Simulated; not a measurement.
## Rh: the effect of functional

Crystal: Rh.

```
Rh
1.0
     2.74907    0.00000    0.00000
    -1.37453    2.38076    0.00000
     0.00000    0.00000    4.45782
Rh
2
Direct
  0.33333 0.66667 0.25000
  0.66667 0.33333 0.75000
```

This isn't the form of Rh at room conditions, which is fcc.

The cell isn't the ideal one: volume scaled by 1.02.

Alike in all runs:

| Item | Value |
| --- | --- |
| Program | unnamed code |
| Task | single point |
| Potentials or basis | all-electron LAPW, scalar-relativistic |
| Cutoff | 266 eV (chosen from the basis error) |
| Basis error allowed | 0.001 eV/atom |
| k mesh | 11 × 11 × 6 |
| Occupations | fermi-dirac, width 0.05 eV |
| Spin | no spin polarisation |

**Question.** One run gave: pressure -13.8 GPa. Which functional did it use?
A. PBEsol
B. r2SCAN
C. LDA

**Answer.** B.

```tsv
functional	pressure (GPa)
LDA	-23.3
PBEsol	-17.8
r2SCAN	-13.8
```

Timing: 3 timed runs behind this (inputs of 2 atoms) took 23 to 26 s of wall time each, on one thread of Intel Xeon at 2.7 GHz. The hosts were shared with other jobs. The program was a development build.
